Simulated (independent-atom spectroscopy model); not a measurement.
Simulated microprobe data: single-scattering Monte Carlo (8000 tracks, Dirac elastic cross sections, Joy-Luo stopping), k-ratios against notional pure-element standards, absorption on the way out, no fluorescence or Coster-Kronig feeding. H to Be give no line.

Q: At 5 keV and take-off angle 52.5° a compound of density 12.884 g/cm³ gives the k-ratios Zr Lα 0.376, Ir Mα 0.623. It holds only these elements. What is its simplest formula?

A: The composition follows by iterating the matrix correction: ZrIr, with mass fractions Zr 32.2 %, Ir 67.8 %. The matrix corrections, mass fraction over k-ratio, are Zr 0.86, Ir 1.09; the escaping fractions of the generated X-rays are Zr 0.97, Ir 0.97.

Run: 0.16 s of CPU time on 1 thread of Intel(R) Xeon(R) Processor @ 2.60GHz (shared host), peak memory 0.87 GiB. The time includes the standards where they had not yet been cached.
